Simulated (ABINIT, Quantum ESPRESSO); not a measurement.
This is a calculation of TaW for Quantum ESPRESSO 7.5. The cell comes from a database or a generator and needn't be the stable form of this composition.

Contents of pw.in:

```
&CONTROL
  calculation = 'scf'
  prefix = 'pwscf'
  outdir = './tmp'
  pseudo_dir = './pseudo'
  tprnfor = .true.
  tstress = .true.
  disk_io = 'low'
/
&SYSTEM
  ibrav = 0
  celldm(1) = 8
  nat = 2
  ntyp = 2
  ecutwfc = 56
  ecutrho = 448
  nbnd = 21
  occupations = 'smearing'
  smearing = 'fd'
  degauss = 0.00367493
/
&ELECTRONS
  conv_thr = 4d-10
  electron_maxstep = 120
  mixing_beta = 0.5
/
ATOMIC_SPECIES
W    183.8400 w_pbesol_v1.2.uspp.F.UPF
Ta   180.9479 ta_pbesol_v1.uspp.F.UPF
CELL_PARAMETERS alat
  0.3812826678717  -0.5449557946910   0.0000000000000
  0.3812826678717   0.5449557946910   0.0000000000000
  0.0000000000000   0.0000000000000   1.0680255869023
ATOMIC_POSITIONS crystal
W      0.5000000000    0.5000000000    0.5000000000
Ta     0.0000000000    0.0000000000    0.0000000000
K_POINTS automatic
10 10 6 0 0 0
```

The input pp_density.in:

```
&INPUTPP
  prefix = 'pwscf'
  outdir = './tmp'
  filplot = 'density.dat'
  plot_num = 0
/
&PLOT
  nfile = 1
  filepp(1) = 'density.dat'
  iflag = 3
  output_format = 6
  fileout = 'density.cube'
/
```

The input pp_potential.in:

```
&INPUTPP
  prefix = 'pwscf'
  outdir = './tmp'
  filplot = 'potential.dat'
  plot_num = 11
/
&PLOT
  nfile = 1
  filepp(1) = 'potential.dat'
  iflag = 3
  output_format = 6
  fileout = 'potential.cube'
/
```

Potentials or basis: GBRV 1.5 PBEsol.

Launch:

```console
$ OMP_NUM_THREADS=1 mpirun -n 2 pw.x -nk 2 -in pw.in > pw.out
$ OMP_NUM_THREADS=1 mpirun -n 1 pp.x -in pp_density.in > pp_density.out
$ OMP_NUM_THREADS=1 mpirun -n 1 pp.x -in pp_potential.in > pp_potential.out
```

Question: What does the same run look like in ABINIT 10.8.3 (patched build)? Potentials or basis there: PseudoDojo NC SR PBEsol v0.4.1 standard, cutoff 1007 eV.

Answer: As run (cutoffs and basis follow the program's own potentials, and thresholds, step limits or extra output files can differ):

run.abi

```
# Pseudopotentials
pp_dirpath "./"
pseudos "W.upf, Ta.upf"

# Structure
acell 2.8156310853 2.8156310853 4.52139841 Angstrom
rprim
     0.5732742469    -0.8193635566     0.0000000000
     0.5732742469     0.8193635566     0.0000000000
     0.0000000000     0.0000000000     1.0000000000
ntypat 2
znucl 74 73
natom 2
typat 1 2
xred
     0.5000000000     0.5000000000     0.5000000000
     0.0000000000     0.0000000000     0.0000000000
chkprim 0
chksymtnons 0
tolsym 1.0e-6

# Plane-wave basis
ecut 37.0

# k points
kptopt 1
ngkpt 10 10 6
nshiftk 1
shiftk 0.0 0.0 0.0

# Exchange and correlation
ixc -116133

# Bands and occupations
nband 18
occopt 3
tsmear 0.00183747

# SCF cycle
nstep 100
tolvrs 1.0e-10

# Output
iomode 3
prtwf 0
prteig 0
prtebands 0
enunit 2
prtden 1
prtvha 1
prtvclmb 1
prtpot 1
prtelf 1
```

Potentials or basis: PseudoDojo NC SR PBEsol v0.4.1 standard.

Launch:

```sh
$ abinit run.abi > log 2>&1
```

Both were run:

|  | Quantum ESPRESSO | ABINIT |
| --- | --- | --- |
| Pressure | -5.0 GPa | -4.9 GPa |

Pressure is positive in compression.

Wall-clock times with 2 atoms in the input: PBEsol single point in Quantum ESPRESSO, 90 s on 2 MPI ranks of Intel Xeon at 2.5 GHz (Skylake/Cascade Lake). The hosts were shared, so the times are rough.
